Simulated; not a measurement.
# HfO2 (Pca2_1): further runs

One crystal, HfO2, is run at these levels: SVWN5, LDA; tasks: single point, equation of state, band structure.

Everything below comes from runs of the program. Logs are shortened: lines on timing, memory, paths and dates and some standing lists are left out, and cuts for length are marked.

**1. The structure**

The structure is orthorhombic, space group Pca2_1 (No. 29). Conventional cell: a = 5.219 Å, b = 5.005 Å, c = 5.033 Å, α = 90.00°, β = 90.00°, γ = 90.00°. Hf (site symmetry 1) has 7 O at 2.02 to 2.23 Å as nearest neighbours. Around O (site symmetry 1) lie 3 Hf at 2.02 to 2.13 Å. Around O (site symmetry 1) lie 4 Hf at 2.11 to 2.23 Å.

Measurements of this composition are mostly on another form, of space group No. 14.

**2. Single point, SVWN5, 10.30 Å³/atom (volume scaled by 0.94)**

Input file input.yaml:

```yaml
crystal:
  lattice:
    - [5.1129138024, 0.0, 0.0]
    - [0.0, 4.9025969881, 0.0]
    - [0.0, 0.0, 4.9299483645]
  atoms:
    - { symbol: Hf, position: [0.966994, 0.73252082, 0.74144035] }
    - { symbol: Hf, position: [0.533006, 0.73252082, 0.24144035] }
    - { symbol: Hf, position: [0.466994, 0.26747918, 0.74144035] }
    - { symbol: Hf, position: [0.033006, 0.26747918, 0.24144035] }
    - { symbol: O, position: [0.63212745, 0.9286454, 0.87926726] }
    - { symbol: O, position: [0.86787255, 0.9286454, 0.37926726] }
    - { symbol: O, position: [0.23394852, 0.53988305, 0.49229239] }
    - { symbol: O, position: [0.26605148, 0.53988305, 0.99229239] }
    - { symbol: O, position: [0.76605148, 0.46011695, 0.99229239] }
    - { symbol: O, position: [0.73394852, 0.46011695, 0.49229239] }
    - { symbol: O, position: [0.13212745, 0.0713546, 0.87926726] }
    - { symbol: O, position: [0.36787255, 0.0713546, 0.37926726] }
hamiltonian:
  xc: { exchange: slater, correlation: vwn5 }
  pseudopotentials: { kind: paw }
kpoints:
  mp_grid: { grid: [5, 6, 5] }
scf:
  occupations: { method: fermi_dirac, width: 0.05 }
output:
  forces: true
  stress: true
  eigenvalues: true
```

Potentials or basis: built-in PAW.

Command:

```
$ dft run input.yaml --threads 2 --pin off --max-ram 5120MiB --backend cpu --events-out ev --progress --plain --runs-dir out
```

Log:

```text
Warning: RAYON_NUM_THREADS=2 ignored (pool sized by the plan → 2); use --threads N
Engine: dft, aarch64-unknown-linux-gnu
Pseudopotentials: kind: paw
Pseudopotential: Hf, paw, valence charge 26, recommended cutoff 420 eV (normal), Hf.paw
Pseudopotential: O, paw, valence charge 6, recommended cutoff 420 eV (normal), O.paw
Functional definition: unnamed
  exchange = slater_x
  correlation = vwn5_c
Crystal: 12 atoms, lattice volume = 123.577 Å³
Basis set: ecut = 420 eV, 2417 PW (Γ)
Bands: 92, of which v1, the nominal top of the filled ones, is band 76 counted from 1 (75 counted from 0)
Symmetry: 4 space group operations
Space group: Pca21 (ITA 29), of the structure as read, at distance tolerance 5.0e-5 Å
k-points: 36 of 150 (time reversal used)
Non-local potential: Hf, projectors of the file, l = 0: 3, l = 1: 2, l = 2: 2, l = 3: 3
Non-local potential: O, projectors of the file, l = 0: 2, l = 1: 2, l = 2: 1
PAW form: soft (Blöchl's): semilocal exchange-correlation on the pseudo side does not see the compensation charge
PAW frozen core: Hf, regenerated for the run's functional, and the local potential with it (the file was generated under x = pbe(κ = 0.804, μ = 0.2195149727645171), c = pbe(β = 0.06672455060314922))
PAW frozen core: O, regenerated for the run's functional, and the local potential with it (the file was generated under x = pbe(κ = 0.804, μ = 0.2195149727645171), c = pbe(β = 0.06672455060314922))
PAW one-centre angular grid: Hf, 590 points (default); XC on 64 Gauss nodes
PAW one-centre angular grid: O, 110 points (default); XC on 64 Gauss nodes
Initial density: superposition of atomic densities (neutral atoms: chi_scale 0, normalization atom), corrected by the library's trained network
Initial wavefunctions: pseudopotential atomic-orbital guess
Functional: x = slater, c = vwn5
SCF iter   1: F=—  HF=-66376.272251 eV  |F-HF|=—  |Δ(HF+E_count)|=         —  Δρ=2.01e-2  dr2=4.25e-1  ethr=1.77e-3  ⟨swp⟩=5.7  Hψ=10386  notcnv=0  defer=104
preconditioner: auto → Resta (q_TF=auto, 2.824 Å⁻¹)  ε∞=5.8  [insulator: Δε(μ)=4.269 eV  Ē_g=18.375 eV  σ=0.050 eV  W_gap=1.00  n_scr=40 (ndim 8)  ℏωp=40.1 eV  f_vac=0.031  D(μ)=0.00/eV (n_scr^D=0)  ε∞_Penn≈5.8]
SCF iter   2: F=—  HF=-66376.161583 eV  |F-HF|=—  |Δ(HF+E_count)|=   1.11e-1  Δρ=4.71e-3  dr2=9.42e-3  ethr=2.80e-4  ⟨swp⟩=2.0  Hψ=5509  notcnv=0  defer=344
SCF iter   3: F=—  HF=-66376.159306 eV  |F-HF|=—  |Δ(HF+E_count)|=   2.28e-3  Δρ=2.47e-3  dr2=3.57e-3  ethr=6.20e-6  ⟨swp⟩=2.5  Hψ=5561  notcnv=0  defer=200
automatic band count: iteration 3 solves 88 bands in place of 92: the levels show a gap, and the empty bands left out lie too high to hold charge; the band table lists the bands solved (type scf.n_extra_bands for more)
SCF iter   4: F=—  HF=-66376.158730 eV  |F-HF|=—  |Δ(HF+E_count)|=   5.75e-4  Δρ=7.06e-4  dr2=3.98e-4  ethr=2.35e-6  ⟨swp⟩=2.0  Hψ=4629  notcnv=0  defer=200
SCF iter   5: F=—  HF=-66376.158383 eV  |F-HF|=—  |Δ(HF+E_count)|=   3.48e-4  Δρ=1.84e-4  dr2=3.12e-5  ethr=2.62e-7  ⟨swp⟩=2.7  Hψ=5733  notcnv=0  defer=200
SCF iter   6: F=—  HF=-66376.158383 eV  |F-HF|=—  |Δ(HF+E_count)|=   7.82e-7  Δρ=4.23e-5  dr2=2.41e-6  ethr=2.06e-8  ⟨swp⟩=2.0  Hψ=5682  notcnv=0  defer=200
SCF iter   7: F=—  HF=-66376.158383 eV  |F-HF|=—  |Δ(HF+E_count)|=   3.24e-7  Δρ=3.45e-5  dr2=1.04e-6  ethr=1.58e-9  ⟨swp⟩=2.0  Hψ=5128  notcnv=0  defer=200
SCF iter   8: F=-66376.158383 eV  HF=-66376.158383 eV  |F-HF|=1.80e-8  |Δ(HF+E_count)|=   2.47e-7  Δρ=5.53e-6  dr2=3.82e-8  ethr=6.58e-11  ⟨swp⟩=8.4  Hψ=15678  notcnv=0
SCF 1 converged in 8 iterations: F = -66376.158383 eV  dr2 = 3.82e-8
SCF converged after 8 iterations
Free energy (F): -66376.158383 eV
Harris-Foulkes:  -66376.158383 eV  (|F-HF|=1.80e-8)
Internal energy: -66376.158383 eV  (E = F + TS)
E sigma→0 (E₀):  -66376.158383 eV
Fermi energy:    18.278619 eV
--- Per-component energies (eV) ---
  E_band       = 328.485195
  E_kinetic    = 3110.653799
  E_local      = -22701.657368  (includes V_loc(G=0)·N_el)
  E_nonlocal   = -4520.752456
  E_hartree    = 10453.721789
  E_xc         = -1779.225879
  E_vxc        = -1823.923253  (∫ρ·V_xc dr)
  E_paw        = -27930.033121  (= ΣΔE_a)
  E_vpaw       = 5356.706668  (= ΣTr[D̂ρ^β])
  E_aug_tail   = 0.020420  (compensation charges beyond the density's cutoff)
  E_ewald      = -23019.512052
  E_core_change = 10.626486  (= ΣΔE_core)
  E_smearing   = -0.000000  (= −TS)
  E_closure    = -0.000000  (closes the sum)
  Σ components = -66376.158383   (vs F -66376.158383, Δ=0.00e0)
--- Forces (eV/Å), atoms counted from 1 ---
  atom   1  Hf     0.10597314    -0.23355304     0.19384132
  atom   2  Hf    -0.10597314    -0.23355304     0.19384132
  atom   3  Hf     0.10597314     0.23355304     0.19384132
  atom   4  Hf    -0.10597314     0.23355304     0.19384132
  atom   5  O     -0.03778161    -0.12719768    -0.01368615
  atom   6  O      0.03778161    -0.12719768    -0.01368615
  atom   7  O      0.12071724     0.15676143    -0.18013111
  atom   8  O     -0.12071724     0.15676143    -0.18013111
  atom   9  O     -0.12071724    -0.15676143    -0.18013111
  atom  10  O      0.12071724    -0.15676143    -0.18013111
  atom  11  O     -0.03778161     0.12719768    -0.01368615
  atom  12  O      0.03778161     0.12719768    -0.01368615
  max |Σ_I F_I| component: 9.62e-5 eV/Å
--- Stress (GPa, compression-positive) ---
       12.834929      -0.000000      -0.000000
       -0.000000      13.633115       0.000000
       -0.000000       0.000000      12.130788
  P = ⅓ Tr σ = 12.8663 GPa (128.663 kbar)
--- Band table (eV; the first three rows and the last of 36) ---
  k-point 0: bands = ["-43.8652", "-43.8348", "-43.8345", "-43.8318", "-13.1970", "-13.1799", "-13.1680", "-12.7967", "-12.7356", "-12.7294", "-12.7068", "-12.6869", "-12.6722", "-12.5394", "-12.5140", "-12.5053", "-2.2948", "-0.6683", "-0.4551", "-0.4400", "0.2487", "0.3095", "0.3542", "0.5586", "6.2236", "6.2348", "6.2401", "6.2429", "6.2483", "6.2496", "6.2536", "6.2554", "6.2577", "6.2638", "6.2649", "6.2671", "6.2718", "6.2749", "6.2775", "6.2794", "6.2805", "6.2854", "6.2869", "6.2951", "6.3002", "6.3063", "6.3089", "6.3117", "6.3308", "6.3494", "6.3549", "6.4351", "9.9893", "10.1440", "10.3053", "10.9858", "11.2074", "11.2157", "12.7685", "12.8286", "12.8529", "12.8788", "13.3773", "13.6034", "13.8850", "13.9446", "14.0689", "14.3208", "14.5233", "14.7061", "14.8829", "15.0845", "15.3509", "15.9200", "16.0444", "16.0467", "21.1152", "21.3960", "21.5278", "22.0227", "22.1302", "22.3090", "22.3210", "22.5587", "22.7504", "23.3037", "23.9027", "23.9196"]
  k-point 1: bands = ["-43.8620", "-43.8350", "-43.8348", "-43.8345", "-13.1464", "-13.1422", "-13.1401", "-12.8509", "-12.7480", "-12.7332", "-12.7264", "-12.6877", "-12.6404", "-12.5598", "-12.5539", "-12.5291", "-2.0838", "-0.6385", "-0.4680", "-0.4564", "0.0994", "0.3199", "0.3516", "0.4852", "6.2217", "6.2340", "6.2386", "6.2412", "6.2430", "6.2506", "6.2527", "6.2579", "6.2585", "6.2638", "6.2661", "6.2667", "6.2717", "6.2722", "6.2769", "6.2785", "6.2826", "6.2907", "6.2917", "6.2980", "6.3025", "6.3054", "6.3065", "6.3082", "6.3271", "6.3517", "6.3519", "6.4217", "10.1848", "10.2129", "10.5116", "11.0642", "11.3048", "11.6615", "12.3520", "12.4602", "12.7671", "12.9312", "13.0832", "13.7039", "13.7120", "13.8304", "13.9862", "14.5439", "14.5751", "14.7726", "14.9764", "14.9861", "15.1070", "15.8537", "15.9424", "15.9636", "20.9839", "21.3905", "21.4348", "21.9496", "22.1403", "22.3480", "22.3899", "22.5498", "23.1847", "23.5640", "23.9629", "24.0605"]
  k-point 2: bands = ["-43.8536", "-43.8433", "-43.8347", "-43.8346", "-13.0693", "-13.0411", "-13.0244", "-12.9631", "-12.8398", "-12.7764", "-12.7113", "-12.7087", "-12.6160", "-12.5985", "-12.5880", "-12.5648", "-1.5284", "-0.8482", "-0.5707", "-0.5068", "0.0836", "0.2944", "0.3361", "0.3456", "6.2207", "6.2249", "6.2395", "6.2397", "6.2423", "6.2441", "6.2477", "6.2533", "6.2659", "6.2668", "6.2684", "6.2711", "6.2727", "6.2784", "6.2804", "6.2807", "6.2863", "6.2868", "6.2909", "6.2921", "6.3012", "6.3015", "6.3118", "6.3122", "6.3336", "6.3442", "6.3588", "6.3868", "10.3207", "10.6662", "11.1066", "11.3685", "11.7140", "11.8525", "11.9217", "11.9614", "12.2450", "12.9244", "13.0153", "13.2354", "13.6515", "13.8986", "14.0487", "14.0668", "14.0787", "14.5690", "15.0985", "15.1365", "15.5929", "15.8038", "15.8064", "15.8226", "20.7748", "20.9714", "21.4532", "21.6499", "22.4191", "22.4702", "22.4768", "22.5955", "23.9455", "23.9705", "24.0068", "24.0943"]
  k-point 35: bands = ["-43.8450", "-43.8425", "-43.8398", "-43.8388", "-13.1770", "-13.1678", "-13.1401", "-13.1313", "-12.6676", "-12.6488", "-12.6271", "-12.6189", "-12.5886", "-12.5878", "-12.5696", "-12.5575", "-1.1202", "-0.9840", "-0.8946", "-0.8777", "0.2891", "0.3487", "0.3691", "0.4419", "6.2313", "6.2334", "6.2358", "6.2367", "6.2451", "6.2468", "6.2514", "6.2521", "6.2581", "6.2624", "6.2667", "6.2680", "6.2769", "6.2773", "6.2828", "6.2848", "6.2897", "6.2924", "6.2924", "6.2952", "6.3047", "6.3074", "6.3076", "6.3090", "6.3314", "6.3331", "6.3375", "6.3434", "11.0825", "11.3016", "11.4171", "11.5130", "11.6698", "11.7180", "11.8098", "12.0591", "12.7898", "12.8937", "13.1535", "13.2117", "13.7100", "13.7465", "13.8682", "14.1068", "14.4094", "14.5034", "14.5413", "14.7439", "14.9657", "15.1928", "15.2744", "15.4306", "20.5974", "20.7903", "20.9118", "21.1784", "21.9860", "22.1036", "22.3898", "22.5107", "23.2648", "23.6012", "23.6174", "23.9610"]
```

It took 26 s on 2 threads of Arm Neoverse V1, shared host; peak memory 0.57 GiB.

What came out:

| Quantity | Value |
| --- | --- |
| Free energy | -66376.1584 eV |
| Pressure | 12.9 GPa |
| Largest force | 0.321 eV/Å |
| Band gap on the k mesh | 4.50 eV, indirect (least direct gap 4.70 eV) |

Caveat: odd divisions of the mesh miss points on the zone boundary, where band edges often lie, so the gap on the mesh can be too wide; the pressure holds a Pulay correction of +1.1 GPa for the finite cutoff; spin-orbit coupling is left out, which moves the levels of the heavy elements; the PAW data sets come from PBE, with cores solved anew for the run's functional, which leaves a small shift of forces and pressure.

(Part 1 of 2 ends here.)
